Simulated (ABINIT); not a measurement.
# BaFeO3 (Pm-3m) in ABINIT: notebook

The runs below take BaFeO3 through single point, with PBE, PBEsol.

Everything below comes from runs of ABINIT 10.8.3 (patched build). Logs are shortened: lines on timing, memory, paths and dates and some standing lists are left out, and cuts for length are marked. The log counts tension as positive stress, the text compression.

### Step 1. The crystal as given

Symmetry: Pm-3m, No. 221, cubic system. Conventional cell: a = 4.020 Å, b = 4.020 Å, c = 4.020 Å, α = 90.00°, β = 90.00°, γ = 90.00°. Ba (site symmetry m-3m) is surrounded by 12 O at 2.84 Å. Fe (site symmetry m-3m) is surrounded by 6 O at 2.01 Å. Around O (site symmetry 4/mmm) lie 2 Fe at 2.01 Å.

### Step 2. Single point, PBE, collinear spin, ferromagnetic start (atoms moved at random, drawn with an rms of 0.05 Å)

run.abi

```
# Pseudopotentials
pp_dirpath "./"
pseudos "Ba.GGA_PBE-JTH.xml, Fe.GGA_PBE-JTH.xml, O.GGA_PBE-JTH.xml"

# Structure
acell 3*1.0 Angstrom
rprim
     4.0200000000     0.0000000000     0.0000000000
     0.0000000000     4.0200000000     0.0000000000
     0.0000000000     0.0000000000     4.0200000000
ntypat 3
znucl 56 26 8
natom 5
typat 1 2 3 3 3
xred
    -0.0018700000     0.0161630000    -0.0092520000
     0.5005160000     0.5030510000     0.5081850000
     0.5155220000    -0.0062190000     0.5154610000
    -0.0009770000     0.4941280000     0.5001240000
     0.5050590000     0.5119000000    -0.0132590000
chkprim 0
chksymtnons 0
tolsym 1.0e-6

# Plane-wave basis
ecut 26.0
pawecutdg 48.0
pawxcdev 0

# k points
kptopt 1
ngkpt 7 7 7
nshiftk 1
shiftk 0.0 0.0 0.0

# Exchange and correlation
ixc 11

# Bands and occupations
nband 28
occopt 3
tsmear 0.00183747

# Spin
nsppol 2
spinat
     0.0000000000     0.0000000000     0.0000000000
     0.0000000000     0.0000000000     3.0000000000
     0.0000000000     0.0000000000     0.0000000000
     0.0000000000     0.0000000000     0.0000000000
     0.0000000000     0.0000000000     0.0000000000

# SCF cycle
nstep 100
tolvrs 1.0e-9

# Output
iomode 3
prtwf 0
prtden 0
prteig 0
prtebands 0
enunit 1
```

Potentials or basis: JTH PAW PBE v2.0.

Started as:

```bash
mpirun --bind-to none -np 4 abinit run.abi > log 2>&1
```

run.abo:

```text
.Version 10.8.3 of ABINIT
 Symmetries : space group P1 (#  1); Bravais aP (primitive triclinic)
================================================================================
 Values of the parameters that define the memory need of the present run
     intxc =       0    ionmov =       0      iscf =      17    lmnmax =      18
     lnmax =       6     mgfft =      36  mpssoang =       3    mqgrid =    3001
     natom =       5  nloc_mem =       2    nspden =       2   nspinor =       1
    nsppol =       2      nsym =       1    n1xccc =       1    ntypat =       3
    occopt =       3   xclevel =       2
       mpw =        2790          nfft =       46656          nkpt =         172
Pmy_natom=         2
 PAW method is used; the additional fine FFT grid is defined by:
   mgfftf=        48    nfftf =    110592
================================================================================
================================================================================

--------------------------------------------------------------------------------
------------- Echo of variables that govern the present computation ------------
--------------------------------------------------------------------------------
 -outvars: echo values of preprocessed input variables --------
            acell      1.8897261259E+00  1.8897261259E+00  1.8897261259E+00 Bohr
              amu      1.37327000E+02  5.58470000E+01  1.59994000E+01
          chkprim           0
      chksymtnons           0
             ecut      2.60000000E+01 Hartree
           enunit           1
                       outvar_i_n : Printing only first  50 k-points.
              ixc          11
                       outvar_i_n : Printing only first  50 k-points.
         kptrlatt        7    0    0      0    7    0      0    0    7
          kptrlen      5.31768932E+01
            natom           5
            nband          28
            ngfft          36      36      36
          ngfftdg          48      48      48
             nkpt         172
           nspden           2
           nsppol           2
            nstep         100
             nsym           1
           ntypat           3
                       prtocc : prtvol=0, do not print more k-points.
                       1.000000  1.000000  1.000000  1.000000  1.000000  1.000000
                       1.000000  1.000000  1.000000  1.000000  1.000000  1.000000
                       1.000000  1.000000  1.000000  1.000000  1.000000  1.000000
                       1.000000  1.000000  1.000000  1.000000  0.000000  0.000000
                       0.000000  0.000000  0.000000  0.000000
                       1.000000  1.000000  1.000000  1.000000  1.000000  1.000000
                       1.000000  1.000000  1.000000  1.000000  1.000000  1.000000
                       1.000000  1.000000  1.000000  1.000000  1.000000  1.000000
                       1.000000  1.000000  1.000000  1.000000  0.000000  0.000000
                       0.000000  0.000000  0.000000  0.000000
                       1.000000  1.000000  1.000000  1.000000  1.000000  1.000000
                       1.000000  1.000000  1.000000  1.000000  1.000000  1.000000
                       1.000000  1.000000  1.000000  1.000000  1.000000  1.000000
                       1.000000  1.000000  1.000000  1.000000  0.000000  0.000000
                       0.000000  0.000000  0.000000  0.000000
                       1.000000  1.000000  1.000000  1.000000  1.000000  1.000000
                       1.000000  1.000000  1.000000  1.000000  1.000000  1.000000
[... 218 lines left out ...]
                       1.000000  1.000000  1.000000  1.000000  1.000000  1.000000
                       1.000000  1.000000  1.000000  1.000000  1.000000  1.000000
                       1.000000  1.000000  1.000000  1.000000  1.000000  1.000000
                       1.000000  1.000000  1.000000  1.000000  0.000000  0.000000
                       0.000000  0.000000  0.000000  0.000000
                       1.000000  1.000000  1.000000  1.000000  1.000000  1.000000
                       1.000000  1.000000  1.000000  1.000000  1.000000  1.000000
                       1.000000  1.000000  1.000000  1.000000  1.000000  1.000000
                       1.000000  1.000000  1.000000  1.000000  0.000000  0.000000
                       0.000000  0.000000  0.000000  0.000000
                       1.000000  1.000000  1.000000  1.000000  1.000000  1.000000
                       1.000000  1.000000  1.000000  1.000000  1.000000  1.000000
                       1.000000  1.000000  1.000000  1.000000  1.000000  1.000000
                       1.000000  1.000000  1.000000  1.000000  0.000000  0.000000
                       0.000000  0.000000  0.000000  0.000000
                       prtocc : prtvol=0, do not print more k-points.
           occopt           3
        pawecutdg      4.80000000E+01 Hartree
         pawxcdev           0
           prtden           0
        prtebands           0
           prteig           0
            prtwf           0
            rprim      4.0200000000E+00  0.0000000000E+00  0.0000000000E+00
                       0.0000000000E+00  4.0200000000E+00  0.0000000000E+00
                       0.0000000000E+00  0.0000000000E+00  4.0200000000E+00
[... 194 lines left out ...]
 reduced coordinates (array xred) for    5 atoms
      -0.001870000000      0.016163000000     -0.009252000000
       0.500516000000      0.503051000000      0.508185000000
       0.515522000000     -0.006219000000      0.515461000000
      -0.000977000000      0.494128000000      0.500124000000
       0.505059000000      0.511900000000     -0.013259000000
 rms dE/dt=  3.8204E-02; max dE/dt=  7.4762E-02; dE/dt below (all hartree)
    1      -0.021223987061      0.048899560584     -0.045055471139
    2      -0.018202753227     -0.041058301765     -0.025671109611
    3       0.055217641645     -0.023812600332      0.074762113418
    4      -0.037091035216     -0.017529543048      0.027643686022
    5       0.022040566863      0.035519982602     -0.030743088404

 cartesian coordinates (angstrom) at end:
    1     -0.00751740000000     0.06497526000000    -0.03719304000000
    2      2.01207432000000     2.02226502000000     2.04290370000000
    3      2.07239844000000    -0.02500038000000     2.07215322000000
    4     -0.00392754000000     1.98639456000000     2.01049848000000
    5      2.03033718000000     2.05783800000000    -0.05330118000000

 cartesian forces (hartree/bohr) at end:
    1      0.00281333689648    -0.00638379127675     0.00595557320892
    2      0.00241563339084     0.00545791286850     0.00340389102941
    3     -0.00724914266765     0.00318775561029    -0.00981674897273
    4      0.00490201358360     0.00236067831493    -0.00361426191434
    5     -0.00288184120327    -0.00462255551697     0.00407154664875
 frms,max,avg= 5.0288729E-03 9.8167490E-03  -1.949E-05 -5.316E-05 -2.465E-05 h/b

 cartesian forces (eV/Angstrom) at end:
    1      0.14466759982248    -0.32826774601050     0.30624788761721
    2      0.12421686330620     0.28065716399410     0.17503511431493
    3     -0.37276590365400     0.16392098420162    -0.50479752841646
    4      0.25207167343662     0.12139095968253    -0.18585282016254
    5     -0.14819023291129    -0.23770136186775     0.20936734664686
 frms,max,avg= 2.5859504E-01 5.0479753E-01  -1.002E-03 -2.733E-03 -1.267E-03 e/A
 length scales=  1.889726125908  1.889726125908  1.889726125908 bohr
              =  1.000000000000  1.000000000000  1.000000000000 angstroms
 Fermi (or HOMO) energy (eV) =   3.96403   Average Vxc (eV)= -11.21179
 Eigenvalues (   eV  ) for nkpt= 172  k points, SPIN UP:
 kpt#   1, nband= 28, wtk=  0.00292, kpt=  0.0000  0.0000  0.0000 (reduced coord)
 -86.31437  -52.28350  -52.27507  -52.27169  -21.16156  -13.80446  -12.83073  -12.79310
  -6.34812   -6.33963   -6.33191    0.07948    0.18351    0.28582    0.30579    0.38349
   0.51666    1.41483    1.46172    2.27876    2.29174    2.30565    3.14856    3.15438
   3.18267    8.77028    8.81161    9.96703
 prteigrs : prtvol=0 or 1, do not print more k-points.

 Eigenvalues (   eV  ) for nkpt= 172  k points, SPIN DOWN:
 kpt#   1, nband= 28, wtk=  0.00292, kpt=  0.0000  0.0000  0.0000 (reduced coord)
 -82.52826  -48.59973  -48.58654  -48.58178  -21.14490  -13.50536  -12.48277  -12.45790
  -6.31995   -6.31238   -6.30480    0.43992    0.46217    0.48336    2.60241    2.62800
   2.67744    3.21551    3.34731    3.41405    3.72090    3.78803    3.92140    4.52607
   4.57513    8.83487    8.87779   10.41193
 prteigrs : prtvol=0 or 1, do not print more k-points.

--- !EnergyTerms
iteration_state     : {dtset: 1, }
comment             : Components of total free energy in Hartree
kinetic             :  4.36718206941090E+01
hartree             :  5.47967413499015E+01
xc                  : -2.18530946801665E+01
Ewald energy        : -1.29087589739686E+02
psp_core            :  1.06929901174605E+01
local_psp           : -1.50023547375074E+02
PAW spherical_terms : -7.02768596405055E+00
internal            : -1.98830365597505E+02
'-kT*entropy'       : -1.66728609507335E-04
total_energy        : -1.98830532326115E+02
total_energy_eV     : -5.41045441261993E+03
...

--- !EnergyTermsDC
iteration_state     : {dtset: 1, }
comment             : '"Double-counting" decomposition of free energy'
band_energy         : -2.21638846342441E+01
Ewald energy        : -1.29087589739686E+02
psp_core            :  1.06929901174605E+01
xc_dc               : -5.24934364211372E+01
PAW spherical_terms : -5.77844165467863E+00
internal            : -1.98830362332285E+02
'-kT*entropy'       : -1.66728609507335E-04
total_energy_dc     : -1.98830529060895E+02
total_energy_dc_eV  : -5.41045432376875E+03
...

--- !EnergyTermsWithPAWCore
iteration_state     : {dtset: 1, }
comment             : 'Components of total free energy, including PAW core contributions'
Total energy        : -9.63431465756755E+03
Total energy DC     : -9.63431465430233E+03
Total energy (eV)   : -2.62163057362387E+05
Total energy DC (eV): -2.62163057273536E+05
...

 Cartesian components of stress tensor (hartree/bohr^3)
  sigma(1 1)=  1.65591918E-04  sigma(3 2)=  1.33457620E-05
  sigma(2 2)=  1.56896393E-04  sigma(3 1)= -3.86369235E-06
  sigma(3 3)=  1.32766334E-04  sigma(2 1)=  1.81431000E-06

-Cartesian components of stress tensor (GPa)         [Pressure= -4.4647E+00 GPa]
- sigma(1 1)=  4.87188243E+00  sigma(3 2)=  3.92645874E-01
- sigma(2 2)=  4.61605126E+00  sigma(3 1)= -1.13673754E-01
- sigma(3 3)=  3.90612040E+00  sigma(2 1)=  5.33788431E-02

== END DATASET(S) ==============================================================
================================================================================

 -outvars: echo values of variables after computation  --------
            acell      1.8897261259E+00  1.8897261259E+00  1.8897261259E+00 Bohr
           etotal     -1.9883052906E+02
            fcart      2.8133368965E-03 -6.3837912768E-03  5.9555732089E-03
                       2.4156333908E-03  5.4579128685E-03  3.4038910294E-03
                      -7.2491426676E-03  3.1877556103E-03 -9.8167489727E-03
                       4.9020135836E-03  2.3606783149E-03 -3.6142619143E-03
                      -2.8818412033E-03 -4.6225555170E-03  4.0715466487E-03
            rprim      4.0200000000E+00  0.0000000000E+00  0.0000000000E+00
                       0.0000000000E+00  4.0200000000E+00  0.0000000000E+00
                       0.0000000000E+00  0.0000000000E+00  4.0200000000E+00
           strten      1.6559191791E-04  1.5689639344E-04  1.3276633386E-04
                       1.3345762004E-05 -3.8636923498E-06  1.8143100006E-06
           xangst     -7.5174000000E-03  6.4975260000E-02 -3.7193040000E-02
                       2.0120743200E+00  2.0222650200E+00  2.0429037000E+00
                       2.0723984400E+00 -2.5000380000E-02  2.0721532200E+00
                      -3.9275400000E-03  1.9863945600E+00  2.0104984800E+00
                       2.0303371800E+00  2.0578380000E+00 -5.3301180000E-02
             xred     -1.8700000000E-03  1.6163000000E-02 -9.2520000000E-03
                       5.0051600000E-01  5.0305100000E-01  5.0818500000E-01
                       5.1552200000E-01 -6.2190000000E-03  5.1546100000E-01
                      -9.7700000000E-04  4.9412800000E-01  5.0012400000E-01
                       5.0505900000E-01  5.1190000000E-01 -1.3259000000E-02
 Calculation completed.
```

Wall time 10 min (4 MPI ranks of Arm Neoverse V1, shared host); peak memory 1.2 GiB.

Results:

| Property | Result |
| --- | --- |
| Free energy | -5410.4543 eV |
| Pressure | -4.5 GPa |
| Largest force | 0.649 eV/Å |
| Band gap on the k mesh | none (metal or under the smearing width) |
| Net moment | 3.86 μB per cell |
| Site moments | Ba +0.01; Fe +3.17; O +0.16 μB |
| Valence electrons inside the program's atomic spheres | Ba 6.54; Fe 14.11; O 4.50, 4.49 |

Forces in eV/Å, atoms in the order of the input:
```
Ba   0.145 -0.328  0.306
Fe   0.124  0.281  0.175
O   -0.373  0.164 -0.505
O    0.252  0.121 -0.186
O   -0.148 -0.238  0.209
```

Caveat: this set's barium file shifts pressures by 1.5 GPa and gaps by 0.1 eV against other sets; a cell with one magnetic atom can't hold antiferromagnetic order, which such compounds often take; semilocal functionals often make such compounds metallic where correlation or magnetic order opens a gap, which also shifts bond lengths.

### Step 3. Single point, PBEsol, collinear spin, ferromagnetic start

run.abi

```
# Pseudopotentials
pp_dirpath "./"
pseudos "Ba.GGA_PBE-JTH.xml, Fe.GGA_PBE-JTH.xml, O.GGA_PBE-JTH.xml"

# Structure
acell 7.596699021 7.596699021 7.596699021
rprim
     1.0000000000     0.0000000000     0.0000000000
     0.0000000000     1.0000000000     0.0000000000
     0.0000000000     0.0000000000     1.0000000000
ntypat 3
znucl 56 26 8
natom 5
typat 1 2 3 3 3
xred
     0.0000000000     0.0000000000     0.0000000000
     0.5000000000     0.5000000000     0.5000000000
     0.5000000000     0.0000000000     0.5000000000
     0.0000000000     0.5000000000     0.5000000000
     0.5000000000     0.5000000000     0.0000000000

# Plane-wave basis
ecut 26.0
pawecutdg 48.0
pawxcdev 0

# k points
kptopt 1
ngkpt 7 7 7
nshiftk 1
shiftk 0.0 0.0 0.0

# Exchange and correlation
ixc -116133

# Bands and occupations
nband 28
occopt 3
tsmear 0.05 eV

# Spin
nsppol 2
spinat
     0.0000000000     0.0000000000     0.0000000000
     0.0000000000     0.0000000000     3.0000000000
     0.0000000000     0.0000000000     0.0000000000
     0.0000000000     0.0000000000     0.0000000000
     0.0000000000     0.0000000000     0.0000000000

# SCF cycle
nstep 100
tolvrs 1.0e-9

# Output
iomode 3
prtwf 0
prtden 0
prteig 0
prtebands 0
enunit 1
```

Potentials or basis: JTH PAW PBE v2.0.

Started as:

```bash
abinit run.abi > log 2>&1
```

It took 7.1 min on 1 thread of Intel Xeon Platinum 8259CL at 2.50GHz (Skylake/Cascade Lake), shared host; peak memory 0.22 GiB.

It converged, with:

```yaml
Free_energy: -5404.3961 eV
Pressure: -11.5 GPa
Band_gap_on_the_k_mesh: none (metal or under the smearing width)
Net_moment: 3.86 μB per cell
Site_moments: Ba +0.01; Fe +3.16; O +0.16 μB
Valence_electrons_inside_the_program's_atomic_spheres: Ba 6.53; Fe 14.09; O 4.44
```

Levels at points of the mesh, in eV from the Fermi level:
Spin up:
```tsv
k point	band 22	band 23	band 24	band 25	band 26	band 27
(0.00, 0.00, 0.00)	-1.64	-0.78	-0.78	-0.78	4.71	4.71
```
Spin down:
```tsv
k point	band 17	band 18	band 19	band 20	band 21	band 22	band 23	band 24
(0.00, 0.00, 0.00)	-1.23	-0.44	-0.44	-0.44	-0.28	-0.28	-0.28	0.57
```

Caveat: this set's barium file shifts pressures by 1.5 GPa and gaps by 0.1 eV against other sets; the PAW data sets were made with another functional, which shifts forces and pressure a little; a cell with one magnetic atom can't hold antiferromagnetic order, which such compounds often take; semilocal functionals often make such compounds metallic where correlation or magnetic order opens a gap, which also shifts bond lengths.
